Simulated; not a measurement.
SO2 on a (111) slab of InAs (F-43m (No. 216)), 4 planes, outer planes In (top) and As (bottom), 1 a cell of 66.3 Å², relaxed and still whole (its atoms last):

```yaml
crystal:
  lattice:
    - [8.74940, 0.00000, 0.00000]
    - [-4.37470, 7.57720, 0.00000]
    - [0.00000, 0.00000, 22.46491]
  atoms:
    - { symbol: As, position: [0.50000, 0.00000, 0.35611] }
    - { symbol: As, position: [0.50000, 0.50000, 0.35611] }
    - { symbol: As, position: [0.00000, 0.00000, 0.35611] }
    - { symbol: As, position: [0.00000, 0.50000, 0.35611] }
    - { symbol: In, position: [0.16667, 0.83333, 0.39586] }
    - { symbol: In, position: [0.16667, 0.33333, 0.39586] }
    - { symbol: In, position: [0.66667, 0.83333, 0.39586] }
    - { symbol: In, position: [0.66667, 0.33333, 0.39586] }
    - { symbol: As, position: [0.66740, 0.82877, 0.51858] }
    - { symbol: As, position: [0.66500, 0.33431, 0.51924] }
    - { symbol: As, position: [0.17641, 0.82286, 0.53365] }
    - { symbol: As, position: [0.17087, 0.33215, 0.51860] }
    - { symbol: In, position: [0.34776, 0.65173, 0.56798] }
    - { symbol: In, position: [0.33331, 0.16614, 0.55918] }
    - { symbol: In, position: [0.83311, 0.66603, 0.55915] }
    - { symbol: In, position: [0.83399, 0.16545, 0.54246] }
    - { symbol: O, position: [0.39575, 0.31256, 0.64970] }
    - { symbol: S, position: [0.48672, 0.51222, 0.66188] }
    - { symbol: O, position: [0.68639, 0.60359, 0.64965] }
```

All numbers below come from DFT PBE, scalar-relativistic, plane waves, PAW. Plane waves to 420 eV, a k mesh through Γ of 3×3×1 on the computed 19-atom cell and Gaussian smearing (0.10 eV); no spin polarisation. A dipole correction removes the field between periodic images along c.

It binds with 0.94 eV a molecule against the clean slab and the free molecule (no zero-point or thermal terms); its shortest contact is O–In 2.32 Å. Take first-order desorption with no barrier to adsorption, no reaction on the face and an assumed prefactor of 10^13 s⁻¹.

Question: How long does a molecule stay at 400 K?

Answer: τ = ν⁻¹·exp(E/k_BT) with k_BT = 0.0345 eV: E/k_BT = 27.3, so τ ≈ 7×10^-2 s. At about one hit a site a second (10⁻⁶ mbar) the coverage is near τ × 1 s⁻¹, so a layer needs roughly 1×10^-5 mbar.

Question: Where does its peak lie in a desorption experiment heated at 5 K/s?

Answer: The peak obeys E/(k_B·T_p²) = (ν/β)·exp(−E/k_BT_p). Solving gives T_p ≈ 355 K (E/k_BT_p = 30.8). An error of 0.1 eV in E moves it by about 38 K, and larger molecules have larger prefactors, which lowers it.

Question: Is this physisorption or chemisorption?

Answer: The tightest contact, O–In 2.32 Å, is 1.11 times the sum of covalent radii, and deformation and lateral interaction add up to +0.67 eV. This is chemisorption.

The clean reference is an ideal cut relaxed in this small cell. Real faces with dangling bonds reconstruct or are passivated, and a lower clean face would weaken the binding, shorten τ and lower T_p.

The molecule may also break up before it leaves, which wasn't tried.

This functional has no dispersion correction, so weak binding is underestimated.

Cost: 5 runs of about 68 core-minutes in all, on Intel Xeon Platinum 8259CL (Skylake/Cascade Lake) (shared hosts).